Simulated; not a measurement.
The geometry is COD entry 9008875, unchecked; take it as a test cell.

SiC: DFT, PBE, all-electron LAPW, scalar-relativistic.

```yaml
crystal:
  lattice:
    - [3.0759982064, 0.0, 0.0]
    - [-1.5379991032, 2.6638925888, 0.0]
    - [0.0, 0.0, 5.048]
  atoms:
    - { symbol: Si, position: [0.3333333333, 0.6666666667, 0.0] }
    - { symbol: Si, position: [0.6666666667, 0.3333333333, 0.5] }
    - { symbol: C, position: [0.3333333333, 0.6666666667, 0.385] }
    - { symbol: C, position: [0.6666666667, 0.3333333333, 0.885] }
kpoints:
  mp_grid: { grid: [15, 15, 8] }
  band_path:
    path:
      - [0.0, 0.0, 0.0]
      - [0.5, 0.0, 0.0]
      - [0.3333333333, 0.3333333333, 0.0]
      - [0.0, 0.0, 0.0]
      - [0.0, 0.0, 0.5]
      - [0.5, 0.0, 0.5]
      - [0.3333333333, 0.3333333333, 0.5]
      - [0.0, 0.0, 0.5]
      - [0.5, 0.0, 0.5]
    npoints: 8
scf:
  occupations: { method: fermi_dirac, width: 0.08 }
hamiltonian:
  xc: pbe
  pseudopotentials: { kind: all_electron, lapw: { basis_error: 0.001 } }
output:
  forces: true
  stress: true
  eigenvalues: true
  populations: true
  dos: { projected: true, de: 0.2, e_range: [-14, 8] }
```

Output:

```
Si: projections on atomic orbitals take those of the free atom 1s2 2s2 2p6 3s2 3p2, of charge +0.00 (hamiltonian.pseudopotentials.projection_atoms)
C: projections on atomic orbitals take those of the free atom 1s2 2s2 2p2, of charge +0.00 (hamiltonian.pseudopotentials.projection_atoms)
LAPW: plane waves up to 9.673 Å⁻¹, error target 1.0e-3 eV per atom; small_component_spin mean_spin; C in spheres of 0.875 Å, 6 of its electrons in bands, Dirac shells []; Si in spheres of 0.993 Å, 12 of its electrons in bands, Dirac shells []
Engine: dft
Pseudopotentials: kind: all_electron
Pseudopotential: Si, LAPW, valence charge 12, Koelling and Harmon's equation, gaussian nucleus
Pseudopotential: C, LAPW, valence charge 6, Koelling and Harmon's equation, gaussian nucleus
Functional definition: PBE
  parameter kappa = 0.804
  parameter beta = 0.06672455060314922
  exchange = pbe_x(kappa = kappa, mu = beta*pi^2/3)
  correlation = pbe_c(beta = beta)
Crystal: 4 atoms, lattice volume = 41.364 Å³
Basis set: ecut = 356.4982640454202 eV, 627 PW (Γ), exchange–correlation at level 2
Bands: 22, of which v1, the nominal top of the filled ones, is band 18 counted from 1 (17 counted from 0)
Symmetry: 12 space group operations
Space group: P63mc (ITA 186), of the structure as read, at distance tolerance 3.5e-5 Å
k-points: 135 of 1800 (time reversal used)
Non-local potential: Si, projectors of the file, none
Non-local potential: C, projectors of the file, none
Initial density: superposition of atomic densities (chi_scale 0.1, normalization cell, long waves kept (reshape's long-wave potential 0.00 eV rms))
Initial wavefunctions: plane waves of lowest kinetic energy (no species holds an atomic orbital)
Functional: x = pbe(κ = 0.804, μ = 0.2195149727645171), c = pbe(β = 0.06672455060314922)
iter 1 solved again at ethr=2.74e-2 eV; its pass at ethr=1.00e-1 eV (dr2=9.86e0 eV) is discarded
SCF iter   1: F=—  HF=-17862.735957 eV  |F-HF|=—  |Δ(HF+E_count)|=         —  Δρ=1.42e-1  dr2=9.86e0  ethr=2.74e-2  ⟨swp⟩=2.0  Hψ=20878  notcnv=0
preconditioner: auto → none  [insulator: Δε(μ)=4.575 eV  Ē_g=12.861 eV  σ=0.080 eV  W_gap=1.00  n_scr=10 (ndim 8)  ℏωp=23.1 eV  f_vac=0.000  D(μ)=0.00/eV (n_scr^D=0)  ε∞_Penn≈4.2]
iter 2 solved again at ethr=1.02e-3 eV; its pass at ethr=2.74e-2 eV (dr2=3.68e-1 eV) is discarded
SCF iter   2: F=—  HF=-17859.216754 eV  |F-HF|=—  |Δ(HF+E_count)|=    3.52e0  Δρ=3.76e-2  dr2=3.70e-1  ethr=1.02e-3  ⟨swp⟩=2.1  Hψ=15554  notcnv=0
SCF iter   3: F=—  HF=-17859.025584 eV  |F-HF|=—  |Δ(HF+E_count)|=         —  Δρ=1.68e-2  dr2=7.17e-2  ethr=1.02e-3  ⟨swp⟩=3.0  Hψ=8831  notcnv=0
the basis was enlarged: its passes take 474.9 KiB over the memory plan, 1 of 1 planned eigensolver slots
SCF iter   4: F=—  HF=-17859.021004 eV  |F-HF|=—  |Δ(HF+E_count)|=   4.58e-3  Δρ=1.15e-3  dr2=4.57e-4  ethr=1.99e-4  ⟨swp⟩=2.0  Hψ=7817  notcnv=0
SCF iter   5: F=—  HF=-17859.021055 eV  |F-HF|=—  |Δ(HF+E_count)|=   5.15e-5  Δρ=1.83e-4  dr2=6.39e-6  ethr=1.27e-6  ⟨swp⟩=3.0  Hψ=8263  notcnv=0
SCF iter   6: F=—  HF=-17859.021065 eV  |F-HF|=—  |Δ(HF+E_count)|=   9.80e-6  Δρ=5.47e-5  dr2=8.34e-7  ethr=1.78e-8  ⟨swp⟩=3.0  Hψ=8506  notcnv=0
SCF iter   7: F=-17859.021065 eV  HF=-17859.021065 eV  |F-HF|=9.31e-10  |Δ(HF+E_count)|=   2.19e-7  Δρ=4.18e-6  dr2=4.44e-9  ethr=2.32e-9  ⟨swp⟩=3.0  Hψ=8228  notcnv=0
SCF 1 converged in 7 iterations: F = -17859.021065 eV  dr2 = 4.44e-9
NSCF: frozen V_eff on 65 k-points
SCF converged after 7 iterations
Free energy (F): -17859.021065 eV
Harris-Foulkes:  -17859.021065 eV  (|F-HF|=9.31e-10)
Internal energy: -17859.021065 eV  (E = F + TS)
E sigma→0 (E₀):  -17859.021065 eV
Fermi energy:    12.248995 eV
--- Per-component energies (eV) ---
  E_band       = -2364.024054
  E_kinetic    = 17897.969733
  E_xc         = -1435.200973
  E_electrostatic = -34321.789824  (all electrons and nuclei)
  E_smearing   = -0.000000  (= −TS)
  E_closure    = 0.000000  (closes the sum)
  E_atoms      = -17828.979414  (free atoms, spherical and without spin; not in F)
  Σ components = -17859.021065   (vs F -17859.021065, Δ=0.00e0)
  Basis errors (estimates in eV, not in F): energy 5.4e-4 per atom: plane waves 4.9e-4 (3.1e-4 summed), levels above the bands 6.1e-35, relativity 2.1e-8, radial functions 5.0e-5, core shells 1.5e-12; eigenvalues (radial functions only) 1.9e-6; not estimated: angular momenta, meshes, grids; target (lapw.basis_error) 1.0e-3; muffin-tin radii C 0.875 Å, Si 0.993 Å
--- Forces (eV/Å), atoms counted from 1 ---
  atom   1  Si     0.00000000     0.00000000     0.75229407
  atom   2  Si    -0.00000000    -0.00000000     0.75229407
  atom   3  C      0.00000000     0.00000000    -0.75231378
  atom   4  C     -0.00000000    -0.00000000    -0.75231378
  max |Σ_I F_I| component: 3.94e-5 eV/Å
--- Stress (GPa, compression-positive) ---
        5.321238      -0.000000      -0.000000
       -0.000000       5.321238      -0.000000
       -0.000000      -0.000000       0.494096
  P = ⅓ Tr σ = 3.7122 GPa (37.122 kbar)
--- Band table (eV; the first three rows and the last of 135) ---
  k-point 0: bands = ["-252.7603", "-252.7603", "-122.4009", "-122.4008", "-78.4593", "-78.4577", "-78.4351", "-78.4351", "-78.4348", "-78.4348", "-4.6633", "-1.1623", "2.3698", "9.5051", "9.5051", "10.7863", "10.7863", "11.0632", "15.6812", "17.0804", "17.5637", "17.5637"]
  k-point 1: bands = ["-252.7603", "-252.7603", "-122.4009", "-122.4008", "-78.4592", "-78.4578", "-78.4351", "-78.4351", "-78.4348", "-78.4348", "-4.5872", "-1.4770", "2.8106", "9.5472", "9.5472", "10.6062", "10.7296", "10.7296", "15.7517", "17.4307", "17.5874", "17.5874"]
  k-point 2: bands = ["-252.7603", "-252.7603", "-122.4009", "-122.4008", "-78.4591", "-78.4580", "-78.4351", "-78.4351", "-78.4349", "-78.4349", "-4.3602", "-2.1402", "3.8482", "9.4922", "9.6694", "9.6694", "10.5721", "10.5721", "15.9615", "17.6827", "17.6827", "17.9062"]
  k-point 134: bands = ["-252.7603", "-252.7603", "-122.4007", "-122.4007", "-78.4584", "-78.4584", "-78.4359", "-78.4359", "-78.4358", "-78.4358", "0.1479", "0.1479", "3.1238", "3.1238", "5.2063", "5.2063", "9.3119", "9.3119", "15.8757", "15.8757", "17.0307", "17.0307"]
--- Löwdin populations: 4 sites ---
  site symbol       q [e]
     0     Si     12.9269
     1     Si     12.9269
     2      C      6.9954
     3      C      6.9954
  spilling = 0.003888 (of n_electrons = 40.000000)
```

populations.tsv:

```
# site	symbol	l	j	q
# orbitals = lowdin
# n_electrons = 40.000000
# spilling = 0.003888
# projection_atom_Si: 1s2 2s2 2p6 3s2 3p2
# projection_atom_C: 1s2 2s2 2p2
0	Si	0_1S	-	1.999769
0	Si	0_2S	-	1.980806
0	Si	0_3S	-	0.893227
0	Si	1_2P	-	5.994216
0	Si	1_3P	-	2.058846
1	Si	0_1S	-	1.999769
1	Si	0_2S	-	1.980806
1	Si	0_3S	-	0.893227
1	Si	1_2P	-	5.994216
1	Si	1_3P	-	2.058846
2	C	0_1S	-	1.992059
2	C	0_2S	-	1.164832
2	C	1_2P	-	3.838493
3	C	0_1S	-	1.992059
3	C	0_2S	-	1.164832
3	C	1_2P	-	3.838493
```

Run time: the run behind this (4 atoms in its input) took 61 s of wall time on one thread (processor not recorded). The program was a development build.
